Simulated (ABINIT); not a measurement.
CsBr:

```
Cs Br
1.0
     4.32562    0.00000    0.00000
     0.00000    4.32562    0.00000
     0.00000    0.00000    4.32562
Cs Br
1 1
Cartesian
  0.0000 0.0000 0.0000
  2.1628 2.1628 2.1628
```

The cell comes from a database or a generator and needn't be the stable form of this composition.

Program: ABINIT 10.8.3 (patched build). Alike in all runs: no spin polarisation; cell as given; k mesh 6 × 6 × 6; smearing fermi-dirac 0.05 eV. Hardware: 4 MPI ranks on Intel(R) Xeon(R) 6975P-C (Granite Rapids), with other jobs on the host.

Task: Order these runs on this cell by their wall time, lowest first.
A. task band structure; level TB-mBJ; potentials or basis JTH PAW LDA v2.0; cutoff (eV) 844; fine-grid cutoff 1442.2 eV
B. task single point; level PBEsol; potentials or basis PseudoDojo NC SR PBEsol v0.4.1 standard; cutoff (eV) 680
C. task band structure; level PBEsol; potentials or basis PseudoDojo NC SR PBEsol v0.4.1 standard; cutoff (eV) 680

Result: B (11 s), C (27 s), A (120 s).
